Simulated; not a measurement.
A run of the program is set up as follows.

input.yaml

```yaml
crystal:
  lattice:
    - [0.0, 2.31, 2.31]
    - [2.31, 0.0, 2.31]
    - [2.31, 2.31, 0.0]
  atoms:
    - { symbol: Hf, position: [0.5, 0.5, 0.5] }
    - { symbol: B, position: [0.0, 0.0, 0.0] }
hamiltonian:
  xc: revpbe
  pseudopotentials: { kind: paw }
kpoints:
  mp_grid: { grid: [10, 10, 10] }
scf:
  occupations: { method: fermi_dirac, width: 0.05 }
output:
  forces: true
  stress: true
  eigenvalues: true
relax:
  f_tol: 0.01
  max_steps: 40
  cell: { stress_tol: 0.05 }
```

Potentials or basis: built-in PAW.

Command:

```console
$ dft run input.yaml --threads 2 --pin off --max-ram 5632MiB --backend cpu --events-out ev --progress --plain --runs-dir out
```

(1) Estimate the space group after relaxing (to 0.05 Å).

(2) Predict the relaxed volume.

(3) Predict the relaxed cell.

Results:

(1) Fm-3m (No. 225).

(2) 14.33 Å³/atom.

(3) a = 3.435 Å, b = 3.435 Å, c = 3.435 Å, α = 60.00°, β = 60.00°, γ = 60.00°.

Caveat: the volume moved by over 15 %; the volume moved by +16 % from the deposited cell, more than functionals usually miss; the PAW data sets come from PBE, with cores solved anew for the run's functional, which leaves a small shift of forces and pressure.

The revPBE cell relaxation behind this (2 atoms in its input) needed 4.3 s (wall time) on 2 threads of Intel Xeon 6975P-C (Granite Rapids), with a peak memory of 0.34 GiB. The host was shared with other jobs. The program was a development build.
